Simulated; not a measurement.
# LuN (Fm-3m): notebook

The runs below take LuN through relaxation of cell and atoms, with RPBE+D4, revPBE+D3(BJ), revPBE+D4, BLYP+D3(BJ).

All numbers are computed with an electronic-structure code; they aren't measurements. Logs are shortened: lines on timing, memory, paths and dates and some standing lists are left out, and cuts for length are marked.

## Step 1: The structure

Symmetry: Fm-3m, No. 225, cubic system. The conventional cell has a = 4.766 Å, b = 4.766 Å, c = 4.766 Å, α = 90.00°, β = 90.00°, γ = 90.00°. Lu (site symmetry m-3m) is surrounded by 6 N at 2.38 Å. Around N (site symmetry m-3m) lie 6 Lu at 2.38 Å.

## Step 2: Relaxation of cell and atoms, RPBE+D4

Contents of input.yaml:

```yaml
crystal:
  lattice:
    - [0.0, 2.383, 2.383]
    - [2.383, 0.0, 2.383]
    - [2.383, 2.383, 0.0]
  atoms:
    - { symbol: Lu, position: [0.0, 0.0, 0.0] }
    - { symbol: "N", position: [0.5, 0.5, 0.5] }
hamiltonian:
  xc: rpbe
  pseudopotentials: { kind: paw }
  dispersion: d4
kpoints:
  mp_grid: { grid: [10, 10, 10] }
scf:
  occupations: { method: fermi_dirac, width: 0.05 }
output:
  forces: true
  stress: true
  eigenvalues: true
relax:
  f_tol: 0.01
  max_steps: 40
  cell: { stress_tol: 0.05 }
```

Potentials or basis: built-in PAW.

Run with:

```
> dft run input.yaml --threads 2 --pin off --max-ram 5632MiB --backend cpu --events-out ev --progress --plain --runs-dir out
```

Log:

```text
Warning: RAYON_NUM_THREADS=2 ignored (pool sized by the plan → 2); use --threads N
Engine: dft, aarch64-unknown-linux-gnu
Pseudopotentials: kind: paw
Pseudopotential: Lu, paw, valence charge 25, recommended cutoff 420 eV (normal), Lu.paw
Pseudopotential: N, paw, valence charge 5, recommended cutoff 420 eV (normal), N.paw
Functional definition: RPBE
  parameter kappa = 0.804
  parameter beta = 0.06672455060314922
  exchange = rpbe_x(kappa = kappa, mu = beta*pi^2/3)
  correlation = pbe_c(beta = beta)
Crystal: 2 atoms, lattice volume = 27.065 Å³
Basis set: ecut = 420 eV, 531 PW (Γ), exchange–correlation on 48×48×48 points (8 copies of the dense FFT grid, shifted against one another)
Bands: 19, of which v1, the nominal top of the filled ones, is band 15 counted from 1 (14 counted from 0)
Symmetry: 48 space group operations
Space group: Fm-3m (ITA 225), of the structure as read, at distance tolerance 3.0e-5 Å
k-points: 47 of 1000
Non-local potential: Lu, projectors of the file, l = 0: 3, l = 1: 2, l = 2: 2, l = 3: 3
Non-local potential: N, projectors of the file, l = 0: 2, l = 1: 2, l = 2: 1
PAW form: soft (Blöchl's): semilocal exchange-correlation on the pseudo side does not see the compensation charge
PAW frozen core: Lu, regenerated for the run's functional, and the local potential with it (the file was generated under x = pbe(κ = 0.804, μ = 0.2195149727645171), c = pbe(β = 0.06672455060314922))
PAW frozen core: N, regenerated for the run's functional, and the local potential with it (the file was generated under x = pbe(κ = 0.804, μ = 0.2195149727645171), c = pbe(β = 0.06672455060314922))
PAW one-centre angular grid: Lu, 590 points (default); XC on 64 Gauss nodes
PAW one-centre angular grid: N, 110 points (default); XC on 64 Gauss nodes
Initial density: superposition of atomic densities (neutral atoms: chi_scale 0, normalization atom), corrected by the library's trained network
Initial wavefunctions: pseudopotential atomic-orbital guess
Functional: x = rpbe, c = pbe(β = 0.06672455060314922)
SCF iter   1: F=—  HF=-15134.701900 eV  |F-HF|=—  |Δ(HF+E_count)|=         —  Δρ=3.38e-3  dr2=2.79e-3  ethr=1.77e-3  ⟨swp⟩=5.1  Hψ=5079  notcnv=0
preconditioner: auto → Kerker (q_TF=auto, 2.776 Å⁻¹)  [metal: Δε(μ)=0.002 eV  Ē_g=14.477 eV  σ=0.050 eV  W_gap=0.01  n_scr=14 (ndim 8)  ℏωp=37.8 eV  f_vac=0.000  D(μ)=0.07/eV (n_scr^D=0)]
SCF iter   2: F=—  HF=-15134.698815 eV  |F-HF|=—  |Δ(HF+E_count)|=   3.09e-3  Δρ=1.80e-3  dr2=5.95e-4  ethr=9.30e-6  ⟨swp⟩=2.9  Hψ=2217  notcnv=0
SCF iter   3: F=—  HF=-15134.698771 eV  |F-HF|=—  |Δ(HF+E_count)|=   4.38e-5  Δρ=8.17e-4  dr2=1.32e-4  ethr=1.98e-6  ⟨swp⟩=2.0  Hψ=1374  notcnv=0
SCF iter   4: F=—  HF=-15134.698720 eV  |F-HF|=—  |Δ(HF+E_count)|=   5.15e-5  Δρ=2.93e-4  dr2=1.77e-5  ethr=4.40e-7  ⟨swp⟩=3.0  Hψ=1811  notcnv=0
SCF iter   5: F=—  HF=-15134.698712 eV  |F-HF|=—  |Δ(HF+E_count)|=   7.89e-6  Δρ=1.24e-4  dr2=3.29e-6  ethr=5.91e-8  ⟨swp⟩=2.6  Hψ=1771  notcnv=0
SCF iter   6: F=—  HF=-15134.698716 eV  |F-HF|=—  |Δ(HF+E_count)|=   3.93e-6  Δρ=5.35e-5  dr2=4.16e-7  ethr=1.10e-8  ⟨swp⟩=2.1  Hψ=1605  notcnv=0
SCF iter   7: F=-15134.698716 eV  HF=-15134.698716 eV  |F-HF|=9.33e-10  |Δ(HF+E_count)|=   1.03e-7  Δρ=1.14e-5  dr2=2.84e-8  ethr=3.33e-10  ⟨swp⟩=8.7  Hψ=5628  notcnv=0
SCF 1 converged in 7 iterations: F = -15134.698716 eV  dr2 = 2.84e-8
relax step   1: F+E_penalty+E_count = -15134.69871600 eV  Δ(F+E_penalty+E_count) = +0.000e0 eV  max|allowed force component| = 3.155e-29 eV/Å  Δτ_max = 0.0000 Å  P = -3.846 GPa  Ω = 27.065 Å³  (7 SCF iters, dr2 threshold 1.00e-7 eV, accepted)
Crystal: 2 atoms, lattice volume = 26.071 Å³
Initial density: handed on by an earlier stage of this run
Initial wavefunctions: those handed on with the density
iter 1 solved again at ethr=1.20e-5 eV; its pass at ethr=3.10e-3 eV (dr2=3.59e-3 eV) is discarded
SCF iter   1: F=—  HF=-15134.706712 eV  |F-HF|=—  |Δ(HF+E_count)|=         —  Δρ=4.26e-3  dr2=3.84e-3  ethr=1.20e-5  ⟨swp⟩=2.1  Hψ=6561  notcnv=0
preconditioner: auto → none  [insulator: Δε(μ)=0.147 eV  Ē_g=14.552 eV  σ=0.050 eV  W_gap=0.63  n_scr=14 (ndim 8)  ℏωp=38.5 eV  f_vac=0.000  D(μ)=0.06/eV (n_scr^D=0)  ε∞_Penn≈8.0]
SCF iter   2: F=—  HF=-15134.705898 eV  |F-HF|=—  |Δ(HF+E_count)|=   8.14e-4  Δρ=9.77e-4  dr2=2.31e-4  ethr=1.20e-5  ⟨swp⟩=3.0  Hψ=1930  notcnv=0
SCF iter   3: F=—  HF=-15134.705811 eV  |F-HF|=—  |Δ(HF+E_count)|=   8.63e-5  Δρ=6.68e-4  dr2=6.74e-5  ethr=7.70e-7  ⟨swp⟩=3.4  Hψ=2050  notcnv=0
SCF iter   4: F=—  HF=-15134.705786 eV  |F-HF|=—  |Δ(HF+E_count)|=   2.49e-5  Δρ=1.40e-4  dr2=3.94e-6  ethr=2.25e-7  ⟨swp⟩=2.5  Hψ=1881  notcnv=0
SCF iter   5: F=—  HF=-15134.705789 eV  |F-HF|=—  |Δ(HF+E_count)|=   2.31e-6  Δρ=3.03e-5  dr2=6.74e-8  ethr=1.31e-8  ⟨swp⟩=2.6  Hψ=1624  notcnv=0
SCF iter   6: F=-15134.705789 eV  HF=-15134.705789 eV  |F-HF|=2.12e-9  |Δ(HF+E_count)|=   1.11e-8  Δρ=1.85e-6  dr2=2.97e-10  ethr=2.25e-10  ⟨swp⟩=8.0  Hψ=5397  notcnv=0
SCF 2 converged in 6 iterations: F = -15134.705789 eV  dr2 = 2.97e-10
relax step   2: F+E_penalty+E_count = -15134.70578860 eV  Δ(F+E_penalty+E_count) = -7.073e-3 eV  max|allowed force component| = 4.142e-30 eV/Å  Δτ_max = 0.0000 Å  P = +2.431 GPa  Ω = 26.071 Å³  energy of the carried Pulay correction = +2.085e-3 eV  (6 SCF iters, dr2 threshold 2.00e-7 eV, accepted)
[... 39 lines left out ...]
Crystal: 2 atoms, lattice volume = 26.426 Å³
iter 1 solved again at ethr=1.05e-9 eV; its pass at ethr=3.10e-3 eV (dr2=3.16e-7 eV) is discarded
SCF iter   1: F=—  HF=-15134.706574 eV  |F-HF|=—  |Δ(HF+E_count)|=         —  Δρ=3.62e-5  dr2=2.85e-7  ethr=1.05e-9  ⟨swp⟩=3.0  Hψ=5981  notcnv=0
preconditioner: auto → none  [insulator: Δε(μ)=0.121 eV  Ē_g=14.535 eV  σ=0.050 eV  W_gap=0.54  n_scr=14 (ndim 8)  ℏωp=38.2 eV  f_vac=0.000  D(μ)=0.06/eV (n_scr^D=0)  ε∞_Penn≈7.9]
SCF iter   2: F=—  HF=-15134.706572 eV  |F-HF|=—  |Δ(HF+E_count)|=   1.86e-6  Δρ=8.12e-6  dr2=1.56e-8  ethr=9.51e-10  ⟨swp⟩=2.4  Hψ=1625  notcnv=0
iter 3 did not close the SCF: its close was put off for the readings that it lacked (scf_convergence_deferred on its scf_iter line)
SCF iter   3: F=-15134.706572 eV  HF=-15134.706572 eV  |F-HF|=6.20e-9  |Δ(HF+E_count)|=   5.65e-9  Δρ=5.41e-6  dr2=4.49e-9  ethr=5.21e-11  ⟨swp⟩=3.3  Hψ=2023  notcnv=0
iter 4 did not close the SCF: its close was put off for the readings that it lacked (scf_convergence_deferred on its scf_iter line)
SCF iter   4: F=-15134.706572 eV  HF=-15134.706572 eV  |F-HF|=1.38e-10  |Δ(HF+E_count)|=   1.43e-9  Δρ=1.22e-6  dr2=3.28e-10  ethr=1.50e-11  ⟨swp⟩=2.6  Hψ=1833  notcnv=0
iter 5 did not close the SCF: its close was put off for the readings that it lacked (scf_convergence_deferred on its scf_iter line)
SCF iter   5: F=-15134.706572 eV  HF=-15134.706572 eV  |F-HF|=3.82e-11  |Δ(HF+E_count)|=  1.86e-10  Δρ=2.32e-7  dr2=5.89e-12  ethr=1.09e-12  ⟨swp⟩=2.4  Hψ=1640  notcnv=0
SCF iter   6: F=-15134.706572 eV  HF=-15134.706572 eV  |F-HF|=3.64e-12  |Δ(HF+E_count)|=  7.28e-12  Δρ=5.43e-8  dr2=3.61e-13  ethr=1.00e-12  ⟨swp⟩=3.5  Hψ=3784  notcnv=0
SCF 6 converged in 6 iterations: F = -15134.706572 eV  dr2 = 3.61e-13
relax step   6: F+E_penalty+E_count = -15134.70657219 eV  Δ(F+E_penalty+E_count) = -1.946e-5 eV  max|allowed force component| = 8.694e-30 eV/Å  Δτ_max = 0.0000 Å  P = -0.000 GPa  Ω = 26.426 Å³  energy of the carried Pulay correction = +1.809e-5 eV  (6 SCF iters, dr2 threshold 7.07e-9 eV, accepted)
iter 1 solved again at ethr=9.51e-9 eV; its pass at ethr=3.10e-3 eV (dr2=2.85e-6 eV) is discarded
SCF iter   1: F=—  HF=-15134.706516 eV  |F-HF|=—  |Δ(HF+E_count)|=         —  Δρ=4.14e-6  dr2=5.91e-10  ethr=9.51e-9  ⟨swp⟩=6.0  Hψ=9677  notcnv=0
preconditioner: auto → none  [insulator: Δε(μ)=0.121 eV  Ē_g=14.536 eV  σ=0.050 eV  W_gap=0.54  n_scr=14 (ndim 8)  ℏωp=38.2 eV  f_vac=0.000  D(μ)=0.06/eV (n_scr^D=0)  ε∞_Penn≈7.9]
SCF iter   2: F=—  HF=-15134.706515 eV  |F-HF|=—  |Δ(HF+E_count)|=   3.07e-7  Δρ=2.22e-6  dr2=2.54e-10  ethr=1.97e-12  ⟨swp⟩=4.2  Hψ=2830  notcnv=0
SCF iter   3: F=—  HF=-15134.706515 eV  |F-HF|=—  |Δ(HF+E_count)|=  5.28e-10  Δρ=1.10e-6  dr2=3.86e-11  ethr=1.00e-12  ⟨swp⟩=3.2  Hψ=1969  notcnv=0
iter 4 did not close the SCF: its close was put off for the readings that it lacked (scf_convergence_deferred on its scf_iter line)
SCF iter   4: F=-15134.706515 eV  HF=-15134.706515 eV  |F-HF|=1.46e-11  |Δ(HF+E_count)|=  2.49e-10  Δρ=3.14e-7  dr2=7.18e-12  ethr=1.00e-12  ⟨swp⟩=2.5  Hψ=1461  notcnv=0
iter 5 did not close the SCF: its close was put off for the readings that it lacked (scf_convergence_deferred on its scf_iter line)
SCF iter   5: F=-15134.706515 eV  HF=-15134.706515 eV  |F-HF|=3.64e-12  |Δ(HF+E_count)|=  1.64e-11  Δρ=8.47e-8  dr2=2.38e-13  ethr=1.00e-12  ⟨swp⟩=1.0  Hψ=893  notcnv=0
iter 6 did not close the SCF: its close was put off for the readings that it lacked (scf_convergence_deferred on its scf_iter line)
SCF iter   6: F=-15134.706515 eV  HF=-15134.706515 eV  |F-HF|=5.46e-12  |Δ(HF+E_count)|=    0.00e0  Δρ=1.67e-8  dr2=4.50e-14  ethr=1.00e-12  ⟨swp⟩=1.0  Hψ=894  notcnv=0
iter 7 did not close the SCF: its close was put off for the readings that it lacked (scf_convergence_deferred on its scf_iter line)
SCF iter   7: F=-15134.706515 eV  HF=-15134.706515 eV  |F-HF|=1.82e-12  |Δ(HF+E_count)|=  3.64e-12  Δρ=5.35e-9  dr2=3.87e-15  ethr=1.00e-12  ⟨swp⟩=1.0  Hψ=897  notcnv=0
SCF iter   8: F=-15134.706515 eV  HF=-15134.706515 eV  |F-HF|=5.46e-12  |Δ(HF+E_count)|=  1.82e-12  Δρ=2.74e-9  dr2=1.49e-15  ethr=1.00e-12  ⟨swp⟩=5.4  Hψ=4658  notcnv=0
SCF 7 converged in 8 iterations: F = -15134.706515 eV  dr2 = 1.49e-15
relax step   7: F+E_penalty+E_count = -15134.70651533 eV  Δ(F+E_penalty+E_count) = +5.686e-5 eV  max|allowed force component| = 9.910e-30 eV/Å  Δτ_max = 0.0000 Å  P = +0.000 GPa  Ω = 26.426 Å³  stress off target by 2.30e-5 GPa  SCF on the basis re-selected at this cell (its energy is not comparable with the rows above)  (8 SCF iters)
basis re-selected at this cell: Δ(F+E_penalty+E_count) = +5.686e-5 eV, ΔP = +0.000 GPa vs the last step (what re-selecting the basis moved, of the pressure what is left beyond the Pulay correction that the steps carried, after the strain that the cell walked since its last selection, with what the two solves' SCF thresholds leave and, on support functions, any second-order correction that the steps lacked; it is no measure of the basis error at this ecutwfc). This SCF's stress stands 2.30e-5 GPa from its target on what of the cell is left free (relax.cell.stress_tol is 5.00e-2 GPa) and its largest allowed force component is 9.91e-30 eV/Å (relax.f_tol is 1.00e-2 eV/Å): within both
SCF converged after 8 iterations
Free energy (F): -15134.706515 eV
Harris-Foulkes:  -15134.706515 eV  (|F-HF|=5.46e-12)
Internal energy: -15134.705988 eV  (E = F + TS)
E sigma→0 (E₀):  -15134.706251 eV
Entropy (-TS):   -0.000528 eV (-0.264 meV/atom)
Fermi energy:    17.225967 eV
--- Per-component energies (eV) ---
  E_band       = 169.563440
  E_kinetic    = 554.593042
  E_local      = -6114.408174  (includes V_loc(G=0)·N_el)
  E_nonlocal   = 617.650095
  E_hartree    = 2557.855319
  E_xc         = -282.199990
  E_vxc        = -339.204540  (∫ρ·V_xc dr)
  E_paw        = -7514.109194  (= ΣΔE_a)
  E_vpaw       = 335.222269  (= ΣTr[D̂ρ^β])
  E_aug_tail   = 0.000111  (compensation charges beyond the density's cutoff)
  E_ewald      = -4952.820265
  E_disp       = -1.086984  (pairwise vdW)
  E_core_change = -0.179948  (= ΣΔE_core)
  E_smearing   = -0.000528  (= −TS)
  E_closure    = 0.000000  (closes the sum)
  Σ components = -15134.706515   (vs F -15134.706515, Δ=0.00e0)
--- Forces (eV/Å), atoms counted from 1 ---
  atom   1  Lu    -0.00000000     0.00000000    -0.00000000
  atom   2  N      0.00000000    -0.00000000     0.00000000
  max |Σ_I F_I| component: 1.70e-29 eV/Å
--- Stress (GPa, compression-positive) ---
        0.000023       0.000000       0.000000
        0.000000       0.000023       0.000000
        0.000000       0.000000       0.000023
  P = ⅓ Tr σ = 0.0000 GPa (0.000 kbar)
--- Band table (eV; the first three rows and the last of 47) ---
  k-point 0: bands = ["-37.3185", "-7.7618", "-7.7618", "-7.7618", "3.0713", "13.6593", "13.6593", "13.6593", "13.8650", "14.0498", "14.0498", "14.0498", "17.2853", "17.2853", "17.2853", "20.5192", "20.5192", "20.5192", "20.8248"]
  k-point 1: bands = ["-37.3137", "-7.8570", "-7.7692", "-7.7692", "3.2607", "13.6128", "13.6697", "13.6697", "13.8714", "14.0375", "14.0375", "14.0502", "16.5394", "16.8885", "16.8885", "20.5890", "20.8121", "20.8121", "21.5576"]
  k-point 2: bands = ["-37.3009", "-8.0955", "-7.7883", "-7.7883", "3.7614", "13.4299", "13.7046", "13.7046", "13.8893", "14.0079", "14.0079", "14.0513", "15.2708", "16.0831", "16.0831", "20.8171", "21.5784", "21.5784", "22.9678"]
  k-point 46: bands = ["-37.2506", "-8.3325", "-8.1963", "-8.0811", "4.3799", "13.5709", "13.8419", "13.9163", "13.9804", "13.9863", "14.0035", "14.0335", "14.8827", "14.9451", "15.1661", "20.4371", "22.6781", "25.4695", "26.2189"]
--- Relaxed structure (5 steps of the walk, 5 accepted, 2 SCFs on fresh bases) ---
  F+E_penalty+E_count = -15134.70651533 eV   max|allowed force component| = 9.910e-30 eV/Å   (the final SCF, on the basis selected at the relaxed cell)
  cell:  # Å, volume = 26.4263 Å³
    - [-7.129540374613151e-34, 2.364117400626604, 2.3641174006266046]
    - [2.364117400626604, -7.133520558093801e-34, 2.3641174006266046]
    - [2.364117400626604, 2.364117400626604, -1.8339358559023426e-33]
  atoms:
    - { symbol: Lu, position: [7.81255677538548e-34, -7.543158265889433e-34, -3.2327821139527283e-34] }
    - { symbol: N, position: [0.5, 0.5, 0.5] }
```

It took 9.9 s on 2 threads of Arm Neoverse V1, shared host; peak memory 0.32 GiB.

Results:

* Free energy: -15134.7065 eV
* Relaxed volume: 13.21 Å³/atom
* Relaxed cell: a = 3.343 Å, b = 3.343 Å, c = 3.343 Å, α = 60.00°, β = 60.00°, γ = 60.00°
* Space group after relaxing (to 0.05 Å): Fm-3m (No. 225)
* Energy gained by relaxing: 3.9 meV/atom
* Ionic steps: 7
* Pressure after relaxing: 0.0 GPa
* Band gap on the k mesh: none (metal or under the smearing width)

The path:
```
step  energy change (eV)  largest force (eV/Å)  volume (Å³)
   1              0.0000                0.0000        27.06
   2             -0.0071                0.0000        26.07
   3             -0.0090                0.0000        26.45
   4             -0.0090                0.0000        26.43
   5             -0.0078                0.0000        26.43
   6             -0.0079                0.0000        26.43
   7             -0.0078                0.0000        26.43
```

Final structure:
```cif
data_structure
_symmetry_space_group_name_H-M 'P 1'
_symmetry_Int_Tables_number 1
_cell_length_a 3.3434
_cell_length_b 3.3434
_cell_length_c 3.3434
_cell_angle_alpha 60.000
_cell_angle_beta 60.000
_cell_angle_gamma 60.000
_cell_volume 26.43
loop_
_atom_site_label
_atom_site_type_symbol
_atom_site_fract_x
_atom_site_fract_y
_atom_site_fract_z
_atom_site_occupancy
Lu1 Lu 0.00000 0.00000 0.00000 1
N1 N 0.50000 0.50000 0.50000 1
```

Caveat: the plane-wave basis is chosen anew once the cell has moved, so the energies of steps on either side of that aren't comparable; the pressure holds a Pulay correction of +0.4 GPa for the finite cutoff; pairwise dispersion overbinds metals, which lowers pressure and volume; the PAW data sets come from PBE, with cores solved anew for the run's functional, which leaves a small shift of forces and pressure. The run has no spin-orbit coupling, so splittings on Lu are missing.

## Step 3: Relaxation of cell and atoms, revPBE+D3(BJ)

input.yaml: that of step 2 with these lines changed.

```diff
@@ -9,5 +9,5 @@
 hamiltonian:
-  xc: rpbe
+  xc: revpbe
   pseudopotentials: { kind: paw }
-  dispersion: d4
+  dispersion: d3bj
 kpoints:
@@ -20,2 +20,6 @@
   eigenvalues: true
+  write_density: true
+  write_potential: true
+  elf: true
+  volumetric_format: npy
 relax:
```

Potentials or basis: built-in PAW.

Run with:

```
> dft run input.yaml --threads 2 --pin off --max-ram 5632MiB --backend cpu --events-out ev --progress --plain --runs-dir out
```

Run time: 9.5 s. Hardware: 2 threads of Arm Neoverse V1, shared host; peak memory 0.32 GiB.

It converged, with:

```
Free energy                            : -15130.9543 eV
Relaxed volume                         : 13.12 Å³/atom
Relaxed cell                           : a = 3.336 Å, b = 3.336 Å, c = 3.336 Å, α = 60.00°, β = 60.00°, γ = 60.00°
Space group after relaxing (to 0.05 Å) : Fm-3m (No. 225)
Energy gained by relaxing              : 6.7 meV/atom
Ionic steps                            : 7
Pressure after relaxing                : 0.0 GPa
Band gap on the k mesh                 : none (metal or under the smearing width)
```

Step by step:
```tsv
step	energy change (eV)	largest force (eV/Å)	volume (Å³)
1	0.0000	0.0000	27.06
2	-0.0104	0.0000	25.75
3	-0.0149	0.0000	26.28
4	-0.0149	0.0000	26.26
5	-0.0134	0.0000	26.26
6	-0.0135	0.0000	26.25
7	-0.0134	0.0000	26.25
```

Final structure:
```
Lu N
1.0
     0.00000    2.35878    2.35878
     2.35878    0.00000    2.35878
     2.35878    2.35878    0.00000
Lu N
1 1
Direct
  0.00000 0.00000 0.00000
  0.50000 0.50000 0.50000
```

Levels at points of the mesh, in eV from the Fermi level:
| k point | band 13 | band 14 | band 15 | band 16 | band 17 | band 18 |
| --- | --- | --- | --- | --- | --- | --- |
| (0.00, 0.00, 0.00) | 0.08 | 0.08 | 0.08 | 3.29 | 3.29 | 3.29 |
| (0.00, 0.00, -0.50) | -3.13 | -2.82 | -2.82 | 6.15 | 6.88 | 7.11 |
| (0.00, -0.50, -0.50) | -2.36 | -0.58 | -0.58 | -0.08 | 7.68 | 7.92 |

Caveat: the plane-wave basis is chosen anew once the cell has moved, so the energies of steps on either side of that aren't comparable; the pressure holds a Pulay correction of +0.4 GPa for the finite cutoff; pairwise dispersion overbinds metals, which lowers pressure and volume; the PAW data sets come from PBE, with cores solved anew for the run's functional, which leaves a small shift of forces and pressure. Spin-orbit coupling is left out, which matters for the levels of Lu.

## Step 4: Relaxation of cell and atoms, revPBE+D4

input.yaml: that of step 3 with these lines changed.

```diff
@@ -11,3 +11,3 @@
   pseudopotentials: { kind: paw }
-  dispersion: d3bj
+  dispersion: d4
 kpoints:
```

Run with:

```
> dft run input.yaml --threads 2 --pin off --max-ram 5632MiB --backend cpu --events-out ev --progress --plain --runs-dir out
```

Wall time 10 s (2 threads of Arm Neoverse V1, shared host); peak memory 0.32 GiB.

Results (log left out):

| Property | Result |
| --- | --- |
| Free energy | -15130.6593 eV |
| Relaxed volume | 13.16 Å³/atom |
| Relaxed cell | a = 3.339 Å, b = 3.339 Å, c = 3.339 Å, α = 60.00°, β = 60.00°, γ = 60.00° |
| Space group after relaxing (to 0.05 Å) | Fm-3m (No. 225) |
| Energy gained by relaxing | 5.5 meV/atom |
| Ionic steps | 7 |
| Pressure after relaxing | 0.0 GPa |
| Band gap on the k mesh | none (metal or under the smearing width) |

The path:
| step | energy change (eV) | largest force (eV/Å) | volume (Å³) |
| --- | --- | --- | --- |
| 1 | 0.0000 | 0.0000 | 27.06 |
| 2 | -0.0093 | 0.0000 | 25.89 |
| 3 | -0.0123 | 0.0000 | 26.34 |
| 4 | -0.0124 | 0.0000 | 26.32 |
| 5 | -0.0110 | 0.0000 | 26.32 |
| 6 | -0.0110 | 0.0000 | 26.31 |
| 7 | -0.0110 | 0.0000 | 26.31 |

Final structure:
```yaml
crystal:
  lattice:
    - [0.00000, 2.36078, 2.36078]
    - [2.36078, 0.00000, 2.36078]
    - [2.36078, 2.36078, 0.00000]
  atoms:
    - { symbol: Lu, position: [0.00000, 0.00000, 0.00000] }
    - { symbol: N, position: [0.50000, 0.50000, 0.50000] }
```

Levels at points of the mesh, in eV from the Fermi level:
| k point | band 11 | band 12 | band 13 | band 14 | band 15 | band 16 | band 17 | band 18 | band 19 |
| --- | --- | --- | --- | --- | --- | --- | --- | --- | --- |
| (0.00, 0.00, 0.00) | -3.15 | -3.15 | 0.08 | 0.08 | 0.08 | 3.29 | 3.29 | 3.29 | 3.64 |
| (0.00, 0.00, -0.50) | -3.17 | -3.14 | -3.14 | -2.81 | -2.81 | 6.14 | 6.86 | 7.10 | 7.10 |
| (0.00, -0.50, -0.50) | -3.20 | -3.19 | -2.36 | -0.58 | -0.58 | -0.08 | 7.66 | 7.89 | 9.01 |

Caveat: the plane-wave basis is chosen anew once the cell has moved, so the energies of steps on either side of that aren't comparable; the pressure holds a Pulay correction of +0.4 GPa for the finite cutoff; pairwise dispersion overbinds metals, which lowers pressure and volume; the PAW data sets come from PBE, with cores solved anew for the run's functional, which leaves a small shift of forces and pressure.

(Continued in part 2 of 2.)
